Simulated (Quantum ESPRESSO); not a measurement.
# MnCuO2 (Crednerite) (C2/m) in Quantum ESPRESSO: equation of state

Aim: energy against volume of MnCuO2 (Crednerite) in PBEsol, for its equilibrium volume and stiffness.

The COD entry that gives the cell may itself be a prediction, so a difference from it is no test against experiment.

Everything below comes from runs of Quantum ESPRESSO 7.5. Logs are shortened: lines on timing, memory, paths and dates and some standing lists are left out, and cuts for length are marked.

### 1 Starting point

It takes space group C2/m (No. 12, monoclinic). The conventional cell has a = 5.530 Å, b = 2.884 Å, c = 5.898 Å, α = 90.00°, β = 104.60°, γ = 90.00°. Cu (site symmetry 2/m) has 2 O at 2.04 Å as nearest neighbours. Mn (site symmetry 2/m) has 4 O at 1.79 Å as nearest neighbours. Around O (site symmetry m) lie 2 Mn at 1.79 Å and 1 Cu at 2.04 Å.

### 2 Single point, PBEsol, collinear spin, ferromagnetic start, 10.70 Å³/atom

pw.in reads:

```
&CONTROL
  calculation = 'scf'
  prefix = 'pwscf'
  outdir = './tmp'
  pseudo_dir = './pseudo'
  tstress = .true.
  disk_io = 'nowf'
/
&SYSTEM
  ibrav = 0
  nat = 4
  ntyp = 3
  ecutwfc = 56
  ecutrho = 448
  nbnd = 35
  occupations = 'smearing'
  smearing = 'fd'
  degauss = 0.00367493
  nspin = 2
  starting_magnetization(1) = 0.0316
  starting_magnetization(2) = 0.2667
  starting_magnetization(3) = 0
/
&ELECTRONS
  conv_thr = 8d-10
  electron_maxstep = 120
  mixing_beta = 0.3
/
ATOMIC_SPECIES
Cu    63.5460 cu_pbesol_v1.2.uspp.F.UPF
Mn    54.9380 mn_pbesol_v1.5.uspp.F.UPF
O     15.9990 o_pbesol_v1.2.uspp.F.UPF
CELL_PARAMETERS angstrom
   2.7085555906   -1.4125631688    0.0000000000
   2.7085555906    1.4125631688    0.0000000000
  -1.4563556391    0.0000000000    5.5910354091
ATOMIC_POSITIONS crystal
Cu     0.5000000000    0.5000000000    0.5000000000
Mn     0.0000000000    0.0000000000    0.0000000000
O      0.5840000000    0.5840000000    0.8570000000
O      0.4160000000    0.4160000000    0.1430000000
K_POINTS automatic
10 10 5 0 0 0
```

Potentials or basis: GBRV 1.5 PBEsol.

Run with:

```sh
$ OMP_NUM_THREADS=1 mpirun -n 2 pw.x -nk 2 -in pw.in > pw.out
```

pw.out:

```text
This program is part of the open-source Quantum ESPRESSO suite
     for quantum simulation of materials; please cite
[... 13 lines left out ...]
     --------------------
     sticks:   dense  smooth     PW     G-vecs:    dense   smooth      PW
     Sum         975     489    155                46239    16335    3045

     Using Slab Decomposition

     bravais-lattice index     =            0
     lattice parameter (alat)  =       5.7727  a.u.
     unit-cell volume          =     288.7118 (a.u.)^3
     number of atoms/cell      =            4
     number of atomic types    =            3
     number of electrons       =        46.00
     number of Kohn-Sham states=           35
     kinetic-energy cutoff     =      56.0000  Ry
     charge density cutoff     =     448.0000  Ry
     scf convergence threshold =      8.0E-10
     mixing beta               =       0.3000
     number of iterations used =            8  plain     mixing
     Exchange-correlation= SLA  PW   PSX  PSC
                           (   1   4  10   8   0   0   0)

     celldm(1)=   5.772675  celldm(2)=   0.000000  celldm(3)=   0.000000
     celldm(4)=   0.000000  celldm(5)=   0.000000  celldm(6)=   0.000000

     crystal axes: (cart. coord. in units of alat)
               a(1) = (   0.886665  -0.462413   0.000000 )
               a(2) = (   0.886665   0.462413   0.000000 )
               a(3) = (  -0.476748   0.000000   1.830265 )

     reciprocal axes: (cart. coord. in units 2 pi/alat)
               b(1) = (  0.563911 -1.081285  0.146888 )
               b(2) = (  0.563911  1.081285  0.146888 )
               b(3) = ( -0.000000  0.000000  0.546369 )

     PseudoPot. # 1 for Cu read from file:
     cu_pbesol_v1.2.uspp.F.UPF
     Pseudo is Ultrasoft + core correction, Zval = 19.0
     Generated by new atomic code, or converted to UPF format
     Using radial grid of  867 points,  6 beta functions with:
                l(1) =   0
                l(2) =   0
                l(3) =   1
                l(4) =   1
                l(5) =   2
                l(6) =   2
     Q(r) pseudized with  8 coefficients,  rinner =    1.150   1.150   1.150
                                                       1.150   1.150

     PseudoPot. # 2 for Mn read from file:
     mn_pbesol_v1.5.uspp.F.UPF
     Pseudo is Ultrasoft + core correction, Zval = 15.0
     Generated by new atomic code, or converted to UPF format
     Using radial grid of  859 points,  6 beta functions with:
                l(1) =   0
                l(2) =   0
                l(3) =   1
                l(4) =   1
                l(5) =   2
                l(6) =   2
     Q(r) pseudized with  8 coefficients,  rinner =    0.950   0.950   0.950
                                                       0.950   0.950

     PseudoPot. # 3 for O  read from file:
     o_pbesol_v1.2.uspp.F.UPF
     Pseudo is Ultrasoft + core correction, Zval =  6.0
     Generated by new atomic code, or converted to UPF format
     Using radial grid of  737 points,  5 beta functions with:
                l(1) =   0
                l(2) =   0
                l(3) =   1
                l(4) =   1
                l(5) =   2
     Q(r) pseudized with  8 coefficients,  rinner =    0.900   0.900   0.900
                                                       0.900   0.900

     atomic species   valence    mass     pseudopotential
     Cu               19.00    63.54600     Cu( 1.00)
     Mn               15.00    54.93800     Mn( 1.00)
     O                 6.00    15.99900     O ( 1.00)

     Starting magnetic structure
     atomic species   magnetization
     Cu              0.032
     Mn              0.267
     O               0.000

      4 Sym. Ops., with inversion, found

   Cartesian axes

     site n.     atom                  positions (alat units)
         1        Cu     tau(   1) = (   0.6482907   0.0000000   0.9151325  )
         2        Mn     tau(   2) = (   0.0000000   0.0000000   0.0000000  )
         3        O      tau(   3) = (   0.6270512   0.0000000   1.5685372  )
         4        O      tau(   4) = (   0.6695302   0.0000000   0.2617279  )

     number of k points=   141  Fermi-Dirac smearing, width (Ry)=  0.0037

     Number of k-points >= 100: set verbosity='high' to print them.

     Dense  grid:    46239 G-vectors     FFT dimensions: (  40,  40,  75)

     Smooth grid:    16335 G-vectors     FFT dimensions: (  27,  27,  54)

     Check: negative core charge=   -0.000021
     Generating pointlists ...
     new r_m :   0.2697 (alat units)  1.5567 (a.u.) for type    1
     new r_m :   0.2368 (alat units)  1.3668 (a.u.) for type    2
     new r_m :   0.2368 (alat units)  1.3668 (a.u.) for type    3

     Initial potential from superposition of free atoms

     starting charge      44.4999, renormalised to      46.0000
     Starting wfcs are   34 randomized atomic wfcs +    1 random wfcs

     Self-consistent Calculation

     iteration #  1     ecut=    56.00 Ry     beta= 0.30
     Davidson diagonalization with overlap
     ethr =  1.00E-02,  avg # of iterations =  5.6

     total energy              =    -675.26866011 Ry
     estimated scf accuracy    <      10.56157735 Ry

     total magnetization       =     1.49 Bohr mag/cell
     absolute magnetization    =     1.63 Bohr mag/cell

     iteration #  2     ecut=    56.00 Ry     beta= 0.30
     Davidson diagonalization with overlap
     ethr =  1.00E-02,  avg # of iterations =  2.5

     total energy              =    -674.35661944 Ry
     estimated scf accuracy    <      78.33769422 Ry

     total magnetization       =     1.30 Bohr mag/cell
     absolute magnetization    =     1.49 Bohr mag/cell

     iteration #  3     ecut=    56.00 Ry     beta= 0.30
     Davidson diagonalization with overlap
     ethr =  1.00E-02,  avg # of iterations =  2.0

     total energy              =    -678.84378873 Ry
     estimated scf accuracy    <       2.01663159 Ry

     total magnetization       =     2.39 Bohr mag/cell
     absolute magnetization    =     2.49 Bohr mag/cell

     iteration #  4     ecut=    56.00 Ry     beta= 0.30
     Davidson diagonalization with overlap
     ethr =  4.38E-03,  avg # of iterations =  1.0

     total energy              =    -678.97993845 Ry
     estimated scf accuracy    <       0.54012227 Ry

     total magnetization       =     2.89 Bohr mag/cell
     absolute magnetization    =     3.00 Bohr mag/cell

     iteration #  5     ecut=    56.00 Ry     beta= 0.30
     Davidson diagonalization with overlap
     ethr =  1.17E-03,  avg # of iterations =  1.1

     total energy              =    -678.96204115 Ry
     estimated scf accuracy    <       0.18471595 Ry

     total magnetization       =     2.93 Bohr mag/cell
     absolute magnetization    =     2.99 Bohr mag/cell

     iteration #  6     ecut=    56.00 Ry     beta= 0.30
     Davidson diagonalization with overlap
     ethr =  4.02E-04,  avg # of iterations =  1.2

     total energy              =    -678.97424460 Ry
     estimated scf accuracy    <       0.01732799 Ry

     total magnetization       =     3.11 Bohr mag/cell
     absolute magnetization    =     3.14 Bohr mag/cell

     iteration #  7     ecut=    56.00 Ry     beta= 0.30
     Davidson diagonalization with overlap
     ethr =  3.77E-05,  avg # of iterations =  2.9

     total energy              =    -678.97674228 Ry
     estimated scf accuracy    <       0.01645611 Ry

     total magnetization       =     3.29 Bohr mag/cell
     absolute magnetization    =     3.31 Bohr mag/cell

     iteration #  8     ecut=    56.00 Ry     beta= 0.30
     Davidson diagonalization with overlap
     ethr =  3.58E-05,  avg # of iterations =  1.0

     total energy              =    -678.97776648 Ry
     estimated scf accuracy    <       0.00485904 Ry

     total magnetization       =     3.34 Bohr mag/cell
     absolute magnetization    =     3.36 Bohr mag/cell

     iteration #  9     ecut=    56.00 Ry     beta= 0.30
     Davidson diagonalization with overlap
     ethr =  1.06E-05,  avg # of iterations =  1.3

     negative rho (up, down):  0.000E+00 8.910E-07

     total energy              =    -678.97769503 Ry
     estimated scf accuracy    <       0.00398115 Ry

     total magnetization       =     3.39 Bohr mag/cell
     absolute magnetization    =     3.41 Bohr mag/cell

     iteration # 10     ecut=    56.00 Ry     beta= 0.30
     Davidson diagonalization with overlap
     ethr =  8.65E-06,  avg # of iterations =  1.3

     negative rho (up, down):  0.000E+00 2.489E-05

     total energy              =    -678.97825274 Ry
     estimated scf accuracy    <       0.00020420 Ry

     total magnetization       =     3.49 Bohr mag/cell
     absolute magnetization    =     3.51 Bohr mag/cell

     iteration # 11     ecut=    56.00 Ry     beta= 0.30
     Davidson diagonalization with overlap
     ethr =  4.44E-07,  avg # of iterations =  2.6

     negative rho (up, down):  0.000E+00 2.707E-05

     total energy              =    -678.97825482 Ry
     estimated scf accuracy    <       0.00035608 Ry

     total magnetization       =     3.53 Bohr mag/cell
     absolute magnetization    =     3.55 Bohr mag/cell

     iteration # 12     ecut=    56.00 Ry     beta= 0.30
     Davidson diagonalization with overlap
     ethr =  4.44E-07,  avg # of iterations =  1.9

     negative rho (up, down):  0.000E+00 3.113E-05

     total energy              =    -678.97828834 Ry
     estimated scf accuracy    <       0.00000750 Ry

     total magnetization       =     3.54 Bohr mag/cell
     absolute magnetization    =     3.56 Bohr mag/cell

     iteration # 13     ecut=    56.00 Ry     beta= 0.30
     Davidson diagonalization with overlap
     ethr =  1.63E-08,  avg # of iterations =  2.7

     negative rho (up, down):  0.000E+00 3.126E-05

     total energy              =    -678.97829291 Ry
     estimated scf accuracy    <       0.00000075 Ry

     total magnetization       =     3.55 Bohr mag/cell
     absolute magnetization    =     3.57 Bohr mag/cell

     iteration # 14     ecut=    56.00 Ry     beta= 0.30
     Davidson diagonalization with overlap
     ethr =  1.64E-09,  avg # of iterations =  2.0

     negative rho (up, down):  0.000E+00 3.153E-05

     total energy              =    -678.97829314 Ry
     estimated scf accuracy    <       0.00000017 Ry

     total magnetization       =     3.55 Bohr mag/cell
     absolute magnetization    =     3.57 Bohr mag/cell

     iteration # 15     ecut=    56.00 Ry     beta= 0.30
     Davidson diagonalization with overlap
     ethr =  3.75E-10,  avg # of iterations =  2.1

     negative rho (up, down):  0.000E+00 3.190E-05

     total energy              =    -678.97829323 Ry
     estimated scf accuracy    <       0.00000005 Ry

     total magnetization       =     3.55 Bohr mag/cell
     absolute magnetization    =     3.57 Bohr mag/cell

     iteration # 16     ecut=    56.00 Ry     beta= 0.30
     Davidson diagonalization with overlap
     ethr =  1.07E-10,  avg # of iterations =  1.9

     negative rho (up, down):  0.000E+00 3.189E-05

     total energy              =    -678.97829327 Ry
     estimated scf accuracy    <          5.9E-09 Ry

     total magnetization       =     3.55 Bohr mag/cell
     absolute magnetization    =     3.57 Bohr mag/cell

     iteration # 17     ecut=    56.00 Ry     beta= 0.30
     Davidson diagonalization with overlap
     ethr =  1.28E-11,  avg # of iterations =  2.0

     negative rho (up, down):  0.000E+00 3.192E-05

     total energy              =    -678.97829328 Ry
     estimated scf accuracy    <          8.3E-10 Ry

     total magnetization       =     3.55 Bohr mag/cell
     absolute magnetization    =     3.57 Bohr mag/cell

     iteration # 18     ecut=    56.00 Ry     beta= 0.30
     Davidson diagonalization with overlap
     ethr =  1.81E-12,  avg # of iterations =  2.0

     negative rho (up, down):  0.000E+00 3.193E-05

     Magnetic moment per site  (integrated on atomic sphere of radius R)
     atom   1 (R=0.270)  charge= 16.5816  magn=  0.0272
     atom   2 (R=0.237)  charge= 11.3731  magn=  2.6368
     atom   3 (R=0.237)  charge=  4.9405  magn=  0.0779
     atom   4 (R=0.237)  charge=  4.9405  magn=  0.0779

     End of self-consistent calculation

     Number of k-points >= 100: set verbosity='high' to print the bands.

     the Fermi energy is    12.4984 ev

!    total energy              =    -678.97829330 Ry
     estimated scf accuracy    <          1.9E-10 Ry
     smearing contrib. (-TS)   =      -0.00120351 Ry
     internal energy E=F+TS    =    -678.97708979 Ry

     The total energy is F=E-TS. E is the sum of the following terms:
     one-electron contribution =    -452.43661846 Ry
     hartree contribution      =     249.49489396 Ry
     xc contribution           =     -79.38475764 Ry
     ewald contribution        =    -396.65060765 Ry

     total magnetization       =     3.55 Bohr mag/cell
     absolute magnetization    =     3.57 Bohr mag/cell

     convergence has been achieved in  18 iterations

     Computing stress (Cartesian axis) and pressure

     negative rho (up, down):  0.000E+00 3.193E-05
          total   stress  (Ry/bohr**3)                   (kbar)     P=      274.68
   0.00144250   0.00000000  -0.00138942          212.20        0.00     -204.39
  -0.00000000   0.00298149   0.00000000           -0.00      438.59        0.00
  -0.00138942  -0.00000000   0.00117780         -204.39       -0.00      173.26

=------------------------------------------------------------------------------=
   JOB DONE.
=------------------------------------------------------------------------------=
```

It took 5.7 min on 2 MPI ranks of Intel Xeon at 2.70GHz, shared host; peak memory 0.62 GiB.

What came out:

- Free energy: -9237.9703 eV
- Pressure: 27.5 GPa
- Band gap on the k mesh: none (metal or under the smearing width)
- Net moment: 3.55 μB per cell
- Absolute moment: 3.57 μB per cell
- Site moments: Cu +0.03; Mn +2.64; O +0.08 μB
- Valence electrons inside the program's atomic spheres: Cu 16.58; Mn 11.37; O 4.94

Caveat: semilocal functionals often make such compounds metallic where correlation or magnetic order opens a gap, which also shifts bond lengths; only a ferromagnetic start was run, and an antiferromagnetic order may lie lower in energy.

### 3 Single point, PBEsol, collinear spin, ferromagnetic start, 10.92 Å³/atom

pw.in, as its differences from that of step 2:

```diff
@@ -33,5 +33,5 @@
 CELL_PARAMETERS angstrom
-   2.7085555906   -1.4125631688    0.0000000000
-   2.7085555906    1.4125631688    0.0000000000
-  -1.4563556391    0.0000000000    5.5910354091
+   2.7276305542   -1.4225111245    0.0000000000
+   2.7276305542    1.4225111245    0.0000000000
+  -1.4666120027    0.0000000000    5.6304101952
 ATOMIC_POSITIONS crystal
```

Potentials or basis: GBRV 1.5 PBEsol.

Run with:

```sh
$ OMP_NUM_THREADS=1 mpirun -n 2 pw.x -nk 2 -in pw.in > pw.out
```

It took 5.1 min on 2 MPI ranks of Intel Xeon at 2.70GHz, shared host; peak memory 0.62 GiB.

Results (log left out):

| Quantity | Value |
| --- | --- |
| Free energy | -9238.1152 eV |
| Pressure | 23.0 GPa |
| Band gap on the k mesh | none (metal or under the smearing width) |
| Net moment | 3.66 μB per cell |
| Absolute moment | 3.68 μB per cell |
| Site moments | Cu +0.03; Mn +2.72; O +0.08 μB |
| Valence electrons inside the program's atomic spheres | Cu 16.61; Mn 11.41; O 4.96 |

Caveat: semilocal functionals often make such compounds metallic where correlation or magnetic order opens a gap, which also shifts bond lengths; only a ferromagnetic start was run, and an antiferromagnetic order may lie lower in energy.

### 4 Single point, PBEsol, collinear spin, ferromagnetic start, 11.15 Å³/atom

pw.in, as its differences from that of step 3:

```diff
@@ -33,5 +33,5 @@
 CELL_PARAMETERS angstrom
-   2.7276305542   -1.4225111245    0.0000000000
-   2.7276305542    1.4225111245    0.0000000000
-  -1.4666120027    0.0000000000    5.6304101952
+   2.7464423939   -1.4323218560    0.0000000000
+   2.7464423939    1.4323218560    0.0000000000
+  -1.4767268878    0.0000000000    5.6692418374
 ATOMIC_POSITIONS crystal
```

Potentials or basis: GBRV 1.5 PBEsol.

Run with:

```sh
$ OMP_NUM_THREADS=1 mpirun -n 2 pw.x -nk 2 -in pw.in > pw.out
```

pw.out:

```text
This program is part of the open-source Quantum ESPRESSO suite
     for quantum simulation of materials; please cite
[... 13 lines left out ...]
     --------------------
     sticks:   dense  smooth     PW     G-vecs:    dense   smooth      PW
     Sum        1001     489    161                48171    17011    3163

     Using Slab Decomposition

     bravais-lattice index     =            0
     lattice parameter (alat)  =       5.8534  a.u.
     unit-cell volume          =     300.9974 (a.u.)^3
     number of atoms/cell      =            4
     number of atomic types    =            3
     number of electrons       =        46.00
     number of Kohn-Sham states=           35
     kinetic-energy cutoff     =      56.0000  Ry
     charge density cutoff     =     448.0000  Ry
     scf convergence threshold =      8.0E-10
     mixing beta               =       0.3000
     number of iterations used =            8  plain     mixing
     Exchange-correlation= SLA  PW   PSX  PSC
[... 277 lines left out ...]
     Davidson diagonalization with overlap
     ethr =  1.13E-11,  avg # of iterations =  1.5

     negative rho (up, down):  0.000E+00 7.460E-05

     Magnetic moment per site  (integrated on atomic sphere of radius R)
     atom   1 (R=0.270)  charge= 16.6427  magn=  0.0296
     atom   2 (R=0.237)  charge= 11.4441  magn=  2.7929
     atom   3 (R=0.237)  charge=  4.9877  magn=  0.0814
     atom   4 (R=0.237)  charge=  4.9877  magn=  0.0814

     End of self-consistent calculation

     Number of k-points >= 100: set verbosity='high' to print the bands.

     the Fermi energy is    11.7814 ev

!    total energy              =    -678.99774326 Ry
     estimated scf accuracy    <          4.2E-10 Ry
     smearing contrib. (-TS)   =      -0.00088187 Ry
     internal energy E=F+TS    =    -678.99686139 Ry

     The total energy is F=E-TS. E is the sum of the following terms:
     one-electron contribution =    -461.48851683 Ry
     hartree contribution      =     252.97610353 Ry
     xc contribution           =     -79.30558220 Ry
     ewald contribution        =    -391.17886589 Ry

     total magnetization       =     3.74 Bohr mag/cell
     absolute magnetization    =     3.76 Bohr mag/cell

     convergence has been achieved in  17 iterations

     Computing stress (Cartesian axis) and pressure

     negative rho (up, down):  0.000E+00 7.460E-05
          total   stress  (Ry/bohr**3)                   (kbar)     P=      186.35
   0.00110468  -0.00000000  -0.00112071          162.50       -0.00     -164.86
  -0.00000000   0.00210164  -0.00000000           -0.00      309.16       -0.00
  -0.00112071   0.00000000   0.00059406         -164.86        0.00       87.39

=------------------------------------------------------------------------------=
   JOB DONE.
=------------------------------------------------------------------------------=
```

Wall time 5.7 min (2 MPI ranks of Intel Xeon at 2.70GHz, shared host); peak memory 0.64 GiB.

Results:

* Free energy: -9238.2349 eV
* Pressure: 18.6 GPa
* Band gap on the k mesh: none (metal or under the smearing width)
* Net moment: 3.74 μB per cell
* Absolute moment: 3.76 μB per cell
* Site moments: Cu +0.03; Mn +2.79; O +0.08 μB
* Valence electrons inside the program's atomic spheres: Cu 16.64; Mn 11.44; O 4.99

Caveat: semilocal functionals often make such compounds metallic where correlation or magnetic order opens a gap, which also shifts bond lengths; only a ferromagnetic start was run, and an antiferromagnetic order may lie lower in energy.

(Part 1 of 2 ends here.)
